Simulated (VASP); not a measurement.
Runs of VASP 6.6.1 on PtS. It takes space group P4_2/mmc (No. 131, tetragonal). The conventional cell has a = 3.494 Å, b = 3.494 Å, c = 6.116 Å, α = 90.00°, β = 90.00°, γ = 90.00°. Pt (site symmetry mmm) is surrounded by 4 S at 2.32 Å. S (site symmetry -4m2) has 4 Pt at 2.32 Å as nearest neighbours. The cell comes from a database or a generator and needn't be the stable form of this composition.

```csv
task,level,potentials or basis,cell,cutoff (eV),gap on the mesh (eV),pressure (GPa),relaxed volume (Å³/atom)
relaxation of cell and atoms,LDA,"VASP PAW LDA potentials, release 64 (Pt, S)",relaxed,600,0.48,0.0,(a)
relaxation of cell and atoms,PBEsol,"VASP PAW PBE potentials, release 64 (Pt, S)",relaxed,600,0.46,0.0,18.31
relaxation of cell and atoms,PBEsol,"VASP PAW PBE potentials, release 64 (Pt, S)",relaxed,300,0.47,0.0,18.23
relaxation of cell and atoms,RPBE,"VASP PAW PBE potentials, release 64 (Pt, S)",relaxed,600,0.32,0.0,(b)
single point,PBEsol,"VASP PAW PBE potentials, release 64 (Pt, S)",as given,520,0.36,-3.1,-
```

Alike in all rows: no spin polarisation; k mesh 10 × 10 × 6; smearing gaussian 0.02 eV.

Fill in the values left out.

(a) 17.97; (b) 19.44.

Caveats: spin-orbit coupling is left out, which moves the levels of the heavy elements; the PAW data sets were made with another functional, which shifts forces and pressure a little (some runs); the cutoff is under 1.25 times the usual one of these potentials, so pressure, stress and relaxed cells hold a basis-set (Pulay) error (some runs).

A k mesh can miss the band edges, and the runs leave out spin-orbit coupling on Pt.

Runs at the PBE level aren't shown here.

Wall time of the runs with 4 atoms in the input: PBEsol single point, 63 s; PBEsol cell relaxation (2 runs), 1.8 to 4.7 min each; LDA cell relaxation, 5.8 min; RPBE cell relaxation, 6.5 min. They ran on one MPI rank of Intel Xeon Platinum 8488C (Sapphire Rapids). Launch command: `mpirun -np 1 vasp_std > vasp.out`. This isn't a like-for-like benchmark. The hosts were shared, so the times are rough.
